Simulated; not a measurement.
Straining ZrOs

Computed with DFT PBE, scalar-relativistic, plane waves, PAW. Settings: 420 eV cutoff, 12×12×12 k-mesh, Gaussian smearing of 0.10 eV, no spin polarisation.

Reference structure (relaxed):

```
Zr Os
1.0
     3.28223    0.00000    0.00000
     0.00000    3.28223    0.00000
     0.00000    0.00000    3.28223
Zr Os
1 1
Cartesian
  1.6411 1.6411 1.6411
  0.0000 0.0000 0.0000
```

Deformation: biaxial strain in the a-b plane, with the length and tilt of c and the atoms relaxed, all within the symmetry that the strain leaves. Energies are extrapolated to zero smearing.

Spin–orbit coupling is left out, which can shift energies with elements as heavy as these.

| strain (%) | ΔE (meV/atom) | a (Å) | b (Å) | c (Å) |
| --- | --- | --- | --- | --- |
| -3.0 | 43.5 | 3.184 | 3.184 | 3.357 |
| -2.0 | 19.0 | 3.217 | 3.217 | 3.328 |
| -1.0 | 4.6 | 3.249 | 3.249 | 3.304 |
| +0.0 | 0.0 | 3.282 | 3.282 | 3.282 |
| +1.0 | 4.7 | 3.315 | 3.315 | 3.261 |
| +2.0 | 18.3 | 3.348 | 3.348 | 3.242 |
| +3.0 | 40.3 | 3.381 | 3.381 | 3.224 |

Problem. What stiffness (1/V) d²E/dε² at zero strain does a cubic fit over all points give?

Solution. A cubic fit gives (1/V) d²E/dε² = 845 GPa at zero strain (twice the biaxial modulus).

Problem. How does the free axis c answer a small strain?

Solution. Between the innermost points its strain is -0.65 times the applied one.

Wall time of the runs with 2 atoms in the input, where recorded: PBE single point, 2.9 s; PBE cell relaxation (6 runs), 19 to 25 s each. They ran on one thread (processor not recorded). This isn't a like-for-like benchmark. The program was a development build.
